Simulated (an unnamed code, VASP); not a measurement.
# One calculation of AlPt, two programs

```
Al Pt
1.0
     0.00000   -3.06013    3.06013
    -3.06013    3.06013    0.00000
    -3.06013   -3.06013   -3.06013
Al Pt
3 3
Direct
  0.66667 0.33333 0.16667
  0.33333 0.66667 0.83333
  0.00000 0.00000 0.50000
  0.00000 0.00000 0.00000
  0.66667 0.33333 0.66667
  0.33333 0.66667 0.33333
```

Alike in both runs: functional PBEsol; k mesh 12 × 12 × 8; occupations gaussian, width 0.1 eV; no spin polarisation.

The unnamed code relaxed the structure, and its values are those at the end. VASP's run is a single point on that final structure, the one shown.

```csv
,VASP,unnamed code
version,VASP 6.6.1,unnamed code
potentials or method,"VASP PAW PBE potentials, release 64 (Al, Pt)","scalar-relativistic, plane waves, PAW"
plane-wave cutoff (eV),520,420
valence electrons in the cell,39,63
```

The unnamed code gave:

| Item | Value |
| --- | --- |
| gap on the k mesh at the Fermi level (eV) | none |
| pressure (GPa) | 0.0 |

Problem. Which values does VASP return?

Solution. gap on the k mesh at the Fermi level (eV): none; pressure (GPa): -0.1.

A gap of «none» marks a metal or a gap that the smearing closes. The functional is the same, so the differences come from potentials, cutoffs and numerics. The two sets of potentials don't hold the same shells in valence.

Caveats: the PAW data sets were made with another functional, which shifts forces and pressure a little (VASP). Spin-orbit coupling is left out, which matters for the levels of Pt.

How long it took:

- unnamed code: 20 s of wall time on 1 thread of an Intel Xeon 6975P-C (Granite Rapids), started by `dft run input.yaml --threads 1 --pin off --max-ram 2560MiB --backend cpu --events-out ev --progress --plain --runs-dir out`.

Each time is that of a single run on a shared host, so it is rough. The unnamed code's time covers its whole relaxation, of 2 steps. The unnamed code was a development build.
